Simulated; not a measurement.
# CaC$_{2}$: distorted cells

These are results of an electronic-structure code, DFT PBEsol, scalar-relativistic, plane waves, PAW, not measurements.

Plane waves to 420 eV, a k mesh through Γ of 9×9×9 on the computed 3-atom cell and Gaussian smearing (0.02 eV); no spin polarisation.

Reference cell:

```xyz
3
Lattice="1.9444 1.1226 3.9539 -1.9444 1.1226 3.9539 0.0000 -2.2452 3.9539" Properties=species:S:1:pos:R:3 pbc="T T T"
Ca    0.0000    0.0000    0.0000
C     0.0000    0.0000    6.5585
C     0.0000    0.0000    5.3032
```

Each variant moves atoms of this cell by the vectors given, if any (Å), and then applies a symmetric strain (tensor components, Cartesian axes). The reference cell isn't relaxed at this level. Energies are per atom at zero smearing, counted from the lowest variant. Pressure is positive in compression.

1. strain (xx yy zz yz xz xy, %) 4.17 2.85 2.49 -0.48 -0.34 0.43; moves: Ca1 (0.036, -0.120, 0.129); C2 (-0.092, 0.115, -0.095); C3 (0.055, 0.005, -0.035)
2. strain (xx yy zz yz xz xy, %) 3.48 3.48 1.98 0.00 0.00 0.00; moves: C2 (0.000, 0.000, 0.073); C3 (0.000, 0.000, -0.073)
3. strain (xx yy zz yz xz xy, %) -2.85 -2.85 -1.35 0.00 0.00 0.00; moves: C2 (0.000, 0.000, 0.073); C3 (0.000, 0.000, -0.073)
4. strain (xx yy zz yz xz xy, %) 5.37 5.80 1.09 0.30 -1.60 1.20; moves: Ca1 (-0.001, 0.243, 0.034); C2 (0.199, -0.136, -0.111); C3 (-0.199, -0.107, 0.077)
5. strain (xx yy zz yz xz xy, %) 5.94 5.94 -0.06 0.00 0.00 0.00; moves: C2 (0.000, 0.000, 0.306); C3 (0.000, 0.000, -0.306)
6. strain (xx yy zz yz xz xy, %) -2.21 -2.21 3.79 0.00 0.00 0.00; moves: C2 (0.000, 0.000, 0.184); C3 (0.000, 0.000, -0.184)
7. strain (xx yy zz yz xz xy, %) 1.46 1.46 10.46 0.00 0.00 0.00; moves: C2 (0.000, 0.000, -0.037); C3 (0.000, 0.000, 0.037)
8. strain (xx yy zz yz xz xy, %) 6.32 6.32 -2.68 0.00 0.00 0.00; moves: Ca1 (0.000, 0.000, 0.041); C2 (0.000, 0.000, -0.028); C3 (0.000, 0.000, -0.013)

```json
{"variant": "1", "ΔE (meV/atom)": "0.0", "P (GPa)": "-3.64", "largest force (eV/Å)": "1.78", "gap on mesh (eV)": "2.83", "space group": "P1"}
{"variant": "2", "ΔE (meV/atom)": "236.0", "P (GPa)": "-15.21", "largest force (eV/Å)": "7.97", "gap on mesh (eV)": "2.23", "space group": "R-3m"}
{"variant": "3", "ΔE (meV/atom)": "101.2", "P (GPa)": "-7.50", "largest force (eV/Å)": "7.31", "gap on mesh (eV)": "2.12", "space group": "R-3m"}
{"variant": "4", "ΔE (meV/atom)": "?", "P (GPa)": "?", "largest force (eV/Å)": "?", "gap on mesh (eV)": "?", "space group": "?"}
{"variant": "5", "ΔE (meV/atom)": "1598.4", "P (GPa)": "-16.82", "largest force (eV/Å)": "8.26", "gap on mesh (eV)": "0.19", "space group": "R-3m"}
{"variant": "6", "ΔE (meV/atom)": "1059.9", "P (GPa)": "-14.46", "largest force (eV/Å)": "10.27", "gap on mesh (eV)": "0.91", "space group": "R-3m"}
{"variant": "7", "ΔE (meV/atom)": "?", "P (GPa)": "?", "largest force (eV/Å)": "?", "gap on mesh (eV)": "?", "space group": "?"}
{"variant": "8", "ΔE (meV/atom)": "32.3", "P (GPa)": "-1.25", "largest force (eV/Å)": "4.94", "gap on mesh (eV)": "2.89", "space group": "R3m"}
```

Problem. Give the withheld rows.

Solution.
```json
{"variant": "4", "ΔE (meV/atom)": "268.8", "P (GPa)": "7.95", "largest force (eV/Å)": "12.37", "gap on mesh (eV)": "3.01", "space group": "P1"}
{"variant": "7", "ΔE (meV/atom)": "47.8", "P (GPa)": "-10.81", "largest force (eV/Å)": "2.84", "gap on mesh (eV)": "2.77", "space group": "R-3m"}
```

An odd mesh misses points on the zone edge, so a gap read on it can be too wide.

Timing: 8 timed runs behind this (PBEsol single point; inputs of 3 atoms) took 7.2 to 74 s of wall time each (median 8.4 s), on one thread (processor not recorded). Launch command: `dft run input.yaml --threads 1 --pin off --max-ram 1331MiB --backend cpu --events-out ev --progress --plain --runs-dir out`. The program was a development build.
